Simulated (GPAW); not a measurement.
Here is a GPAW 26.7.0 calculation.

File run.py:

```python
from ase import Atoms
from ase.dft.bandgap import bandgap
from ase.io import write
from ase.units import GPa
from ase.parallel import parprint
from gpaw import GPAW, PW

atoms = Atoms(['Hg', 'Hg', 'Hg', 'Te', 'Te', 'Te'],
              cell=[[4.6629258666, 0.0, 0.0],
                    [-2.3314629333, 4.0382122564, 0.0],
                    [0.0, 0.0, 10.4080035]],
              scaled_positions=[[0.0, 0.31168083, 0.3333333333],
                                [0.31168083, 0.0, 0.6666666667],
                                [0.68831917, 0.68831917, 0.0],
                                [0.0, 0.4862828, 0.8333333333],
                                [0.4862828, 0.0, 0.1666666667],
                                [0.5137172, 0.5137172, 0.5]],
              pbc=True)

calc = GPAW(mode=PW(600),
            xc='MGGA_X_R2SCAN+MGGA_C_R2SCAN',
            kpts={'size': (5, 5, 2), 'gamma': True},
            occupations={'name': 'fermi-dirac', 'width': 0.05},
            nbands=44,
            convergence={'density': 1e-05, 'energy': 1e-05},
            maxiter=150,
            txt='gpaw.txt')
atoms.calc = calc
energy = atoms.get_potential_energy()
forces = atoms.get_forces()
stress = atoms.get_stress()
calc.write('gs.gpw')
write('result.traj', atoms)
parprint(f'Energy: {energy:.6f} eV')
parprint('Forces (eV/A):')
parprint(forces.round(4))
parprint('Stress (GPa):', (stress / GPa).round(3))
parprint('Fermi level:', round(calc.get_fermi_level(), 4), 'eV')
parprint(f'Gap: {bandgap(calc)[0]:.4f} eV, direct: {bandgap(calc, direct=True)[0]:.4f} eV')

path = atoms.cell.bandpath('GMKGALHA,LM,KH', npoints=80, eps=1e-4)
bs_calc = calc.fixed_density(kpts=path, symmetry='off', nbands=75,
                             convergence={'bands': 'CBM+6.0', 'eigenstates': 1e-6}, txt='bands.txt')
bs = bs_calc.band_structure()
bs.write('bs.json')
parprint(f'Gap on the path: {bandgap(bs_calc)[0]:.4f} eV')
```

Potentials or basis: GPAW PAW data sets (gpaw-data 1.2.1), pw.

The run is started by

```console
$ OMP_NUM_THREADS=1 mpirun -n 4 gpaw python run.py
```

Q: What does it give for the band gap along the path?

A: 0.92 eV, indirect (least direct gap 1.09 eV).

Q: Estimate the band gap on the k mesh.

A: 0.92 eV, indirect (least direct gap 1.10 eV).

Q: What does it give for the largest force?

A: 0.020 eV/Å.

Q: What does it give for the pressure?

A: 0.0 GPa.

Forces on the atoms (eV/Å):
```
Hg  -0.005  0.009  0.000
Hg   0.011  0.000  0.000
Hg  -0.005 -0.009  0.000
Te  -0.010  0.018  0.000
Te   0.020  0.000  0.000
Te  -0.010 -0.018  0.000
```

Caveat: the PAW data sets were made with another functional, which shifts forces and pressure a little; spin-orbit coupling is left out, which moves the levels of the heavy elements. r2SCAN opens gaps a little over a GGA but as a rule still falls short of measured ones.

Cost: the r2SCAN band structure behind this (6 atoms in its input) took 5.3 min of wall time on 4 MPI ranks of Intel Xeon Platinum 8559C (Emerald Rapids). The host was shared, so the time is rough.
